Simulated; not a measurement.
# CaNi2As2 (I4/mmm): reference runs

Reference runs on CaNi2As2: the cell as given and a disturbed copy.

All numbers are computed with an electronic-structure code; they aren't measurements. Logs are shortened: lines on timing, memory, paths and dates and some standing lists are left out, and cuts for length are marked.

### Step 1. Starting point

Symmetry: I4/mmm, No. 139, tetragonal system. The conventional cell has a = 4.057 Å, b = 4.057 Å, c = 9.946 Å, α = 90.00°, β = 90.00°, γ = 90.00°. As (site symmetry 4mm) is surrounded by 4 Ni at 2.34 Å and 1 As at 2.63 Å. Ni (site symmetry -4m2) is surrounded by 4 As at 2.34 Å. Ca (site symmetry 4/mmm) is surrounded by 8 As at 3.16 Å and 8 Ni at 3.21 Å.

The cell is a database's computed one.

### Step 2. Single point, PBE, collinear spin, ferromagnetic start

Input file input.yaml:

```yaml
crystal:
  lattice:
    - [-2.0284436171, 2.0284436171, 4.9731186987]
    - [2.0284436171, -2.0284436171, 4.9731186987]
    - [2.0284436171, 2.0284436171, -4.9731186987]
  atoms:
    - { symbol: As, position: [0.6321982, 0.6321982, 0.0] }
    - { symbol: As, position: [0.3678018, 0.3678018, 0.0] }
    - { symbol: Ni, position: [0.25, 0.75, 0.5], spin: 1.0 }
    - { symbol: Ni, position: [0.75, 0.25, 0.5], spin: 1.0 }
    - { symbol: Ca, position: [0.0, 0.0, 0.0] }
hamiltonian:
  xc: pbe
  pseudopotentials: { kind: paw }
magnetization:
  spin_polarized: true
kpoints:
  mp_grid: { grid: [9, 9, 9] }
scf:
  occupations: { method: fermi_dirac, width: 0.05 }
output:
  forces: true
  stress: true
  eigenvalues: true
```

Potentials or basis: built-in PAW.

Launch:

```sh
$ dft run input.yaml --threads 2 --pin off --max-ram 5120MiB --backend cpu --events-out ev --progress --plain --runs-dir out
```

The log of the run:

```text
Warning: RAYON_NUM_THREADS=2 ignored (pool sized by the plan → 2); use --threads N
basis.fft_grid_basis auto: the FFT boxes are laid along the combinations [[1, 0, 1], [0, 1, 1], [0, 0, 1]] of the cell's own vectors, 4.057, 4.057 and 5.741 Å long. The dense box has 30×30×40 points. Along the cell's own vectors, as sized, it would have 40×40×40, 1.78 times as many. Of the 16 symmetry operations that the crystal satisfies within crystal.symmetry.tolerance (time reversal apart; of a slab, those that keep its plane) the dense box along the cell's own vectors carries 16, and the one as laid loses 12 of those. basis.fft_grid_basis: typed keeps the cell's own vectors: state it where this run's energies or levels are differenced outside the engine with another run's, or held beside a run that keeps those vectors.
Engine: dft, x86_64-unknown-linux-gnu
Pseudopotentials: kind: paw
Pseudopotential: As, paw, valence charge 15, recommended cutoff 420 eV (normal), As.paw
Pseudopotential: Ni, paw, valence charge 18, recommended cutoff 420 eV (normal), Ni.paw
Pseudopotential: Ca, paw, valence charge 10, recommended cutoff 420 eV (normal), Ca.paw
Functional definition: PBE
  parameter kappa = 0.804
  parameter beta = 0.06672455060314922
  exchange = pbe_x(kappa = kappa, mu = beta*pi^2/3)
  correlation = pbe_c(beta = beta)
Crystal: 5 atoms, lattice volume = 81.849 Å³
Basis set: ecut = 420 eV, 1621 PW (Γ), FFT grids on a1+a3, a2+a3, a3, exchange–correlation on 60×60×80 points (8 copies of the dense FFT grid, shifted against one another)
Bands: 47, of which v1, the nominal top of the filled ones, is band 38 counted from 1 (37 counted from 0)
Symmetry: 16 space group operations
Space group: I4/mmm (ITA 139), of the structure as read, at distance tolerance 4.3e-5 Å
Magnetic group: BNS 139.531 (UNI 1191), of the structure as read, at distance tolerance 4.3e-5 Å
k-points: 75 of 729
Non-local potential: As, projectors of the file, l = 0: 2, l = 1: 2, l = 2: 3, l = 3: 1
Non-local potential: Ni, projectors of the file, l = 0: 3, l = 1: 2, l = 2: 3, l = 3: 1
Non-local potential: Ca, projectors of the file, l = 0: 3, l = 1: 2, l = 2: 2
PAW form: soft (Blöchl's): semilocal exchange-correlation on the pseudo side does not see the compensation charge
PAW one-centre angular grid: As, 590 points (default); XC on 64 Gauss nodes
PAW one-centre angular grid: Ni, 590 points (default); XC on 64 Gauss nodes
PAW one-centre angular grid: Ca, 110 points (default); XC on 64 Gauss nodes
Initial density: superposition of atomic densities (chi_scale 0.1, normalization cell, long waves kept (reshape's long-wave potential 0.00 eV rms))
Starting moments: Σ|m| = 2 μB on 2 of 5 sites
Initial wavefunctions: pseudopotential atomic-orbital guess
Functional: x = pbe(κ = 0.804, μ = 0.2195149727645171), c = pbe(β = 0.06672455060314922)
SCF iter   1: F=—  HF=-23211.340611 eV  |F-HF|=—  |Δ(HF+E_count)|=         —  Δρ=8.17e-2 (↑8.17e-2 ↓2.77e-2)  dr2=9.19e0  dr2_m=8.60e-1  M=0.932 μB ∫|m|=1.066 μB  β_m=0.30  ethr=3.10e-3  ⟨swp⟩=7.9  Hψ=29208  notcnv=0  defer=9
Mixer restart at iter 1: flushing history
preconditioner: auto → Kerker (q_TF=auto, 2.695 Å⁻¹)  [metal: Δε(μ)=0.005 eV  Ē_g=9.627 eV  σ=0.050 eV  W_gap=0.02  n_scr=32 (ndim 8)  ℏωp=25.3 eV  f_vac=0.000  D(μ)=6.31/eV (n_scr^D=76)]
spin=Collinear: Kerker preconditioning applied to the charge; magnetization (m = ρ↑ − ρ↓) channel mixes plain (no charge-response kernel on spin).
SCF iter   2: F=—  HF=-23208.755291 eV  |F-HF|=—  |Δ(HF+E_count)|=    2.59e0  Δρ=6.50e-2 (↑3.39e-2 ↓6.50e-2)  dr2=1.58e0  dr2_m=1.63e0  M=0.356 μB ∫|m|=0.461 μB  β_m=0.34  ethr=3.10e-3  ⟨swp⟩=3.0  Hψ=12080  notcnv=0  defer=224
SCF iter   3: F=—  HF=-23209.998300 eV  |F-HF|=—  |Δ(HF+E_count)|=    1.24e0  Δρ=4.78e-2 (↑3.06e-2 ↓4.78e-2)  dr2=7.22e-1  dr2_m=1.07e0  M=0.228 μB ∫|m|=0.325 μB  β_m=0.14  ethr=2.08e-3  ⟨swp⟩=2.1  Hψ=10758  notcnv=0  defer=233
SCF iter   4: F=—  HF=-23210.709365 eV  |F-HF|=—  |Δ(HF+E_count)|=   7.11e-1  Δρ=3.94e-2 (↑2.45e-2 ↓3.94e-2)  dr2=5.41e-1  dr2_m=7.06e-1  M=0.151 μB ∫|m|=0.233 μB  β_m=0.30  ethr=9.50e-4  ⟨swp⟩=2.0  Hψ=8469  notcnv=0  defer=237
SCF iter   5: F=—  HF=-23211.786389 eV  |F-HF|=—  |Δ(HF+E_count)|=    1.08e0  Δρ=1.35e-2 (↑1.35e-2 ↓1.16e-2)  dr2=1.07e-1  dr2_m=1.02e-1  M=0.041 μB ∫|m|=0.080 μB  β_m=0.56  ethr=7.12e-4  ⟨swp⟩=3.0  Hψ=11766  notcnv=0  defer=240
SCF iter   6: F=—  HF=-23211.903609 eV  |F-HF|=—  |Δ(HF+E_count)|=   1.17e-1  Δρ=3.20e-3 (↑1.63e-3 ↓3.20e-3)  dr2=1.14e-2  dr2_m=1.29e-3  M=-0.005 μB ∫|m|=0.008 μB  β_m=0.78  ethr=1.41e-4  ⟨swp⟩=3.0  Hψ=12017  notcnv=0  defer=241
SCF iter   7: F=—  HF=-23211.902627 eV  |F-HF|=—  |Δ(HF+E_count)|=   9.82e-4  Δρ=1.16e-3 (↑4.41e-4 ↓1.16e-3)  dr2=2.05e-3  dr2_m=2.71e-4  M=0.002 μB ∫|m|=0.004 μB  β_m=0.79  ethr=1.49e-5  ⟨swp⟩=2.0  Hψ=11471  notcnv=0  defer=240
SCF iter   8: F=—  HF=-23211.902598 eV  |F-HF|=—  |Δ(HF+E_count)|=   2.86e-5  Δρ=7.89e-4 (↑2.11e-4 ↓7.89e-4)  dr2=5.36e-4  dr2_m=1.37e-4  M=0.002 μB ∫|m|=0.003 μB  β_m=0.79  ethr=2.70e-6  ⟨swp⟩=2.0  Hψ=9830  notcnv=0  defer=240
SCF iter   9: F=—  HF=-23211.902595 eV  |F-HF|=—  |Δ(HF+E_count)|=   3.90e-6  Δρ=2.74e-4 (↑1.40e-4 ↓2.74e-4)  dr2=8.18e-5  dr2_m=2.25e-5  M=0.001 μB ∫|m|=0.001 μB  β_m=0.90  ethr=7.06e-7  ⟨swp⟩=2.0  Hψ=11245  notcnv=0  defer=240
SCF iter  10: F=—  HF=-23211.902587 eV  |F-HF|=—  |Δ(HF+E_count)|=   7.28e-6  Δρ=8.39e-5 (↑8.39e-5 ↓6.29e-5)  dr2=2.08e-5  dr2_m=1.46e-7  M=0.000 μB ∫|m|=0.000 μB  β_m=0.95  ethr=1.08e-7  ⟨swp⟩=2.2  Hψ=8833  notcnv=0  defer=240
SCF iter  11: F=—  HF=-23211.902588 eV  |F-HF|=—  |Δ(HF+E_count)|=   2.33e-7  Δρ=1.02e-4 (↑9.60e-5 ↓1.02e-4)  dr2=2.31e-5  dr2_m=6.44e-9  M=0.000 μB ∫|m|=0.000 μB  β_m=0.92  ethr=2.73e-8  ⟨swp⟩=2.0  Hψ=9400  notcnv=0  defer=240
SCF iter  12: F=—  HF=-23211.902587 eV  |F-HF|=—  |Δ(HF+E_count)|=   1.72e-7  Δρ=6.55e-5 (↑6.24e-5 ↓6.55e-5)  dr2=1.07e-5  dr2_m=7.04e-9  M=0.000 μB ∫|m|=0.000 μB  β_m=0.96  ethr=2.73e-8  ⟨swp⟩=1.0  Hψ=7050  notcnv=0  defer=240
SCF iter  13: F=—  HF=-23211.902586 eV  |F-HF|=—  |Δ(HF+E_count)|=   1.15e-6  Δρ=1.94e-5 (↑1.86e-5 ↓1.94e-5)  dr2=9.89e-7  dr2_m=4.62e-10  M=0.000 μB ∫|m|=0.000 μB  β_m=0.98  ethr=1.41e-8  ⟨swp⟩=2.0  Hψ=7602  notcnv=0  defer=240
SCF iter  14: F=—  HF=-23211.902586 eV  |F-HF|=—  |Δ(HF+E_count)|=   1.16e-7  Δρ=2.89e-6 (↑2.73e-6 ↓2.89e-6)  dr2=2.12e-8  dr2_m=8.86e-12  M=0.000 μB ∫|m|=0.000 μB  β_m=0.97  ethr=1.30e-9  ⟨swp⟩=2.0  Hψ=8188  notcnv=0  defer=240
SCF iter  15: F=-23211.902586 eV  HF=-23211.902586 eV  |F-HF|=6.18e-9  |Δ(HF+E_count)|=   1.66e-9  Δρ=1.57e-6 (↑1.57e-6 ↓1.45e-6)  dr2=5.86e-9  dr2_m=2.57e-12  M=0.000 μB ∫|m|=0.000 μB  ethr=2.79e-11  ⟨swp⟩=7.9  Hψ=26183  notcnv=0
SCF 1 converged in 15 iterations: F = -23211.902586 eV  dr2 = 5.86e-9
WARN: the starting moments were not kept: the SCF closed with an absolute magnetisation of 1.3e-6 μB, where they sum to 2 μB in size (2 sites). That is at most 0.1 of that sum. Measured as dr2_m measures the in/out step, that magnetisation stands 1.6e-12 eV from none, at or under the dr2_threshold of 1.0e-7 eV: it is no larger than a step whose dr2_m would equal this threshold. The system may hold no moment; this SCF shows only that its start led to no more than that. To try another start: raise the starting moments (crystal.atoms[].spin, magnetization.per_species, magnetization.initial_magnetization, or on a non-collinear deck that types none of these the spinor_matrix: blocks that start its atoms; where the total moment is fixed, keep their sum and leave initial_magnetization as it is; typed ones take the place of any that the run laid by itself, positive ones on a crystal's lanthanoids without a Hubbard term where scf.initial_density.shell_occupations: [] is typed) or, if the notice of its spin-set hold's release reads "site moments contracting" or "site moments show no strong build", lengthen the hold (scf.mixing.spin_hold: { on: { confirm: 4 } }). Each may lead to a state that holds a moment. A second SCF, from the converged charge density, with the starting moments and any scf.initial_density.shell_occupations laid on it anew, would have followed, and was not run: the deck does not ask for one (magnetization.retry_lost_moments is false, the default). To let it run, set magnetization.retry_lost_moments: true and run the deck again, where that key's refused combinations let it; where memory then withholds it, that run's warning says so.
SCF converged after 15 iterations
Magnetization: 0.0000 μB (38.0000 up, 38.0000 down)
Absolute magnetization: 0.0000 μB (∫|ρ↑−ρ↓|, with the PAW one-centre terms)
Spin contamination: 0.0000 ħ² per cell (⟨S²⟩ above its minimum at these occupations)
Per-site moments (μB) at R_I (Å): [(-5.666511803912088e-9, 0.9662920110817868), (-5.66651184673697e-9, 0.9662920110817869), (4.742247603850124e-7, 0.9662920110817868), (4.7422476043337877e-7, 0.9662920110817868), (-1.4106832342791393e-8, 1.3017014105806157)]
Free energy (F): -23211.902586 eV
Harris-Foulkes:  -23211.902586 eV  (|F-HF|=6.18e-9)
Internal energy: -23211.883464 eV  (E = F + TS)
E sigma→0 (E₀):  -23211.893025 eV
Entropy (-TS):   -0.019122 eV (-3.824 meV/atom)
Fermi energy:    13.615541 eV
--- Per-component energies (eV) ---
  E_band       = -1195.433137
  E_kinetic    = 1059.046361
  E_local      = -13108.817115  (includes V_loc(G=0)·N_el)
  E_nonlocal   = 5.932770
  E_hartree    = 6036.851512
  E_xc         = -467.839246
  E_vxc        = -552.131054  (∫ρ·V_xc dr)
  E_paw        = -7800.514490  (= ΣΔE_a)
  E_vpaw       = -673.178047  (= ΣTr[D̂ρ^β])
  E_aug_tail   = 0.001027  (compensation charges beyond the density's cutoff)
  E_ewald      = -8936.544283
  E_smearing   = -0.019122  (= −TS)
  E_closure    = 0.000000  (closes the sum)
  Σ components = -23211.902586   (vs F -23211.902586, Δ=0.00e0)
--- Forces (eV/Å), atoms counted from 1 ---
  atom   1  As     0.00000000     0.00000000    -0.21271695
  atom   2  As     0.00000000     0.00000000     0.21271695
  atom   3  Ni    -0.00000000    -0.00000000     0.00000000
  atom   4  Ni     0.00000000     0.00000000     0.00000000
  atom   5  Ca    -0.00000000     0.00000000     0.00000000
  max |Σ_I F_I| component: 5.55e-17 eV/Å
--- Stress (GPa, compression-positive) ---
        3.061136       0.000000      -0.000000
        0.000000       3.061136       0.000000
        0.000000      -0.000000       2.256388
  P = ⅓ Tr σ = 2.7929 GPa (27.929 kbar)
--- Band table (eV; the first three rows and the last of 150) ---
  k-point 0 ↑: bands = ["-89.5479", "-89.5447", "-49.9905", "-49.9862", "-49.9730", "-49.9730", "-49.9508", "-49.9508", "-27.2506", "-22.4023", "-22.3656", "-22.3656", "-22.3473", "-22.3473", "-22.3405", "-22.2929", "-22.2921", "-22.2833", "-22.2790", "-8.2954", "-8.2954", "-8.2850", "0.1096", "3.1895", "7.2092", "9.6553", "9.6553", "10.3261", "10.3898", "10.3898", "10.7442", "11.9050", "11.9642", "12.2035", "12.3356", "12.3356", "12.7778", "14.2503", "14.4759", "14.4759", "16.1811", "16.7583", "16.9401", "17.3282", "18.0889", "18.7323", "18.7323"]
  k-point 1 ↑: bands = ["-89.5477", "-89.5449", "-49.9902", "-49.9864", "-49.9733", "-49.9701", "-49.9537", "-49.9506", "-27.2498", "-22.4023", "-22.3660", "-22.3657", "-22.3474", "-22.3471", "-22.3404", "-22.2927", "-22.2919", "-22.2832", "-22.2792", "-8.3058", "-8.3022", "-8.2828", "0.2610", "3.1607", "7.3301", "9.3340", "9.6458", "9.9503", "10.4101", "10.4478", "10.8243", "11.8656", "11.9468", "12.1053", "12.1263", "12.2383", "12.9395", "13.4652", "13.9410", "15.6109", "16.7090", "16.7463", "17.7691", "17.8720", "18.2107", "18.6514", "18.7528"]
  k-point 2 ↑: bands = ["-89.5472", "-89.5453", "-49.9896", "-49.9870", "-49.9740", "-49.9630", "-49.9610", "-49.9500", "-27.2477", "-22.4023", "-22.3670", "-22.3659", "-22.3479", "-22.3467", "-22.3401", "-22.2924", "-22.2912", "-22.2830", "-22.2796", "-8.3280", "-8.3194", "-8.2777", "0.6502", "3.1005", "7.4864", "8.9136", "9.0531", "9.6177", "10.5239", "10.6493", "10.9581", "11.7737", "11.8135", "11.9147", "11.9700", "12.0406", "12.8865", "13.0190", "13.4516", "16.9348", "17.0121", "17.0158", "17.2178", "17.9369", "18.1177", "18.6811", "19.8743"]
  k-point 74 ↓: bands = ["-89.5478", "-89.5448", "-49.9904", "-49.9863", "-49.9723", "-49.9723", "-49.9515", "-49.9515", "-27.2500", "-22.4031", "-22.3676", "-22.3675", "-22.3455", "-22.3454", "-22.3396", "-22.2942", "-22.2906", "-22.2813", "-22.2811", "-8.3054", "-8.2955", "-8.2946", "1.2532", "1.4177", "8.2919", "9.6431", "9.8189", "9.8683", "9.9457", "10.6339", "10.8000", "11.5539", "12.1534", "12.1739", "12.2980", "12.8768", "13.7463", "14.1758", "14.8337", "15.6294", "15.7893", "15.9438", "17.0194", "17.1017", "17.5991", "17.8137", "19.1981"]
```

Wall time 19 s (2 threads of AMD EPYC 7B13 (Zen 3), shared host); peak memory 0.74 GiB.

What came out:

```yaml
Free_energy: -23211.9026 eV
Pressure: 2.8 GPa
Largest_force: 0.213 eV/Å
Band_gap_on_the_k_mesh: none (metal or under the smearing width)
Net_moment: 0.00 μB per cell
Absolute_moment: 0.00 μB per cell
```

Forces on the atoms (eV/Å):
```
As   0.000  0.000 -0.213
As   0.000  0.000  0.213
Ni   0.000  0.000  0.000
Ni   0.000  0.000  0.000
Ca   0.000  0.000  0.000
```

Caveat: the starting moments weren't kept.

### Step 3. Single point, PBE, collinear spin, ferromagnetic start (atoms moved at random, drawn with an rms of 0.05 Å)

Input file input.yaml:

```yaml
crystal:
  lattice:
    - [-2.0284436171, 2.0284436171, 4.9731186987]
    - [2.0284436171, -2.0284436171, 4.9731186987]
    - [2.0284436171, 2.0284436171, -4.9731186987]
  atoms:
    - { symbol: As, position: [0.636149, 0.632099, 0.00652] }
    - { symbol: As, position: [0.373947, 0.366297, 0.002438] }
    - { symbol: Ni, position: [0.248141, 0.726886, 0.486215], spin: 1.0 }
    - { symbol: Ni, position: [0.759836, 0.259707, 0.503724], spin: 1.0 }
    - { symbol: Ca, position: [0.001679, -0.005077, -0.012497] }
hamiltonian:
  xc: pbe
  pseudopotentials: { kind: paw }
magnetization:
  spin_polarized: true
kpoints:
  mp_grid: { grid: [9, 9, 9] }
scf:
  occupations: { method: fermi_dirac, width: 0.05 }
output:
  forces: true
  stress: true
  eigenvalues: true
```

Potentials or basis: built-in PAW.

Launch:

```sh
$ dft run input.yaml --threads 2 --pin off --max-ram 5120MiB --backend cpu --events-out ev --progress --plain --runs-dir out
```

It took 3.1 min on 2 threads of AMD EPYC 7B13 (Zen 3), shared host; peak memory 1.9 GiB.

Results (log left out):

* Free energy: -23211.8687 eV
* Pressure: 2.8 GPa
* Largest force: 0.473 eV/Å
* Band gap on the k mesh: none (metal or under the smearing width)
* Net moment: 0.00 μB per cell
* Absolute moment: 0.00 μB per cell

Forces in eV/Å, atoms in the order of the input:
```
As  -0.032 -0.109  0.026
As  -0.396 -0.155  0.205
Ni   0.299  0.046  0.239
Ni   0.012  0.100 -0.318
Ca   0.118  0.118 -0.151
```

Stress tensor (GPa, compression positive):
```
 1.84  0.01 -0.64
 0.01  4.05 -0.13
-0.64 -0.13  2.40
```

Levels at points of the mesh, in eV from the Fermi level:
Spin up:
```
           k point  band 34  band 35  band 36  band 37  band 38  band 39  band 40  band 41  band 42  band 43
(0.00, 0.00, 0.00)    -1.40    -1.28    -1.23    -0.84     0.58     0.82     0.88     2.58     3.17     3.36
```
Spin down:
```csv
k point,band 34,band 35,band 36,band 37,band 38,band 39,band 40,band 41,band 42,band 43
"(0.00, 0.00, 0.00)",-1.40,-1.28,-1.23,-0.84,0.58,0.82,0.88,2.58,3.17,3.36
```

Caveat: the starting moments weren't kept.
